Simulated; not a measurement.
One structure, 3 elements: ZnNi, ZnPd, ZnPt

Plane-wave DFT with scalar-relativistic PAW potentials, cutoff 420 eV, Γ-centred meshes chosen by cell and gap, Gaussian smearing with energies taken to zero width. Every cell was relaxed (cell and atoms) in a run of its own, within the symmetry of its start. Functional: PBEsol.

All members share space group P4/mmm and the same sites; only the element on one set of sites changes (Ni, Pd, Pt). Members needn't be the stable form of their composition. Energies over the elements, where given, are against the elements' standard states in the same functional (H₂, N₂, O₂ and halogens uncorrected, Hg as a solid). The first member:

Space group P4/mmm (No. 123). a = 2.669 Å, b = 2.669 Å, c = 3.221 Å, α = 90.00°, β = 90.00°, γ = 90.00°
```csv
atom,site,symmetry,x,y,z
Zn,1d,4/mmm,0.5000,0.5000,0.5000
Ni,1a,4/mmm,0.0000,0.0000,0.0000
```

How do size, gap and binding change down the group?

```tsv
compound	V (Å³/atom)	a (Å)	c (Å)	energy over elements (eV/atom)
ZnNi	11.47	2.669	3.221	-0.275
ZnPd	13.70	2.853	3.366	-0.582
ZnPt	13.95	2.836	3.470	-0.570
```

Over the series the volume grows at each step down the group; all are metallic on the mesh; binding against the elements is strongest for Pd. Pt is hardly larger than Pd here (13.95 against 13.70 Å³/atom), as one expects from the lanthanide contraction and relativistic shrinking of 6s.

Spin-orbit coupling is left out, which matters for the bands of heavy elements. Spin polarisation was left out, and a magnetic state may lie lower.

Time and hardware: 7 timed runs behind this needed 0.83 to 53 s of wall time each (median 17 s), on 1 to 4 threads of Arm Neoverse V1 or Arm Neoverse V2 (where recorded). Some hosts were shared, so the times are rough. The program was a development build.
